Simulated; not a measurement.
SiNi: a faulty run and its cure

Someone meant to compute SiNi with PBE, plane waves and PAW and wrote this input.

```yaml
crystal:
  lattice:
    - [3.02662, 0.0, 0.0]
    - [0.0, 3.2735, 0.0]
    - [0.0, 0.0, 4.69776]
  atoms:
    - { symbol: Si, position: [0.5, 0.5, 0.8423] }
    - { symbol: Si, position: [0.0, 0.0, 0.1577] }
    - { symbol: Ni, position: [0.5, 0.5, 0.34422], spin: 2.0 }
    - { symbol: Ni, position: [0.0, 0.0, 0.65578] }
basis:
  ecutwfc: 420
kpoints:
  mp_grid: { grid: [14, 12, 10] }
hamiltonian:
  xc: pbe
scf:
  occupations: { method: gaussian, width: 0.1 }
output:
  forces: true
  stress: true
  eigenvalues: true
  populations: true
magnetization:
  spin_polarized: false
```

Command:

```bash
dft run input.yaml --threads 1 --pin off --max-ram 2560MiB --backend cpu --events-out ev --progress --plain --runs-dir out
```

Output, shortened:

```text
Error: inconsistent input (magnetization.spin_polarized): false but per-atom `spin:`, `per_species`, `initial_magnetization`, `magnetic_field`, or `spin_locking` is set
```

Question: Which fault does the input hold?
A. Starting moments without spin polarisation
B. An unconverged density accepted at the iteration limit
C. No spin polarisation on a magnet
D. Cartesian positions typed as fractional ones
E. A cutoff far under the potentials' need

Answer: A. Moments need two spin channels. The cure is the moments removed, as this run is meant to be without spin (a magnetic crystal would need spin polarisation switched on instead).

Fix:

```diff
 crystal:
   atoms:
-    - { symbol: Ni, position: [0.5, 0.5, 0.34422], spin: 2.0 }
+    - { symbol: Ni, position: [0.5, 0.5, 0.34422] }
-magnetization:
-  spin_polarized: false
```

With the mended input the run converges and gives a pressure of 1.12 GPa, a largest force of 0.125 eV/Å, no gap.

The mended run took 23 s on 1 thread of Arm Neoverse V2, on a shared host, peak memory 0.54 GiB.

This form isn't the usual stable structure of the compound.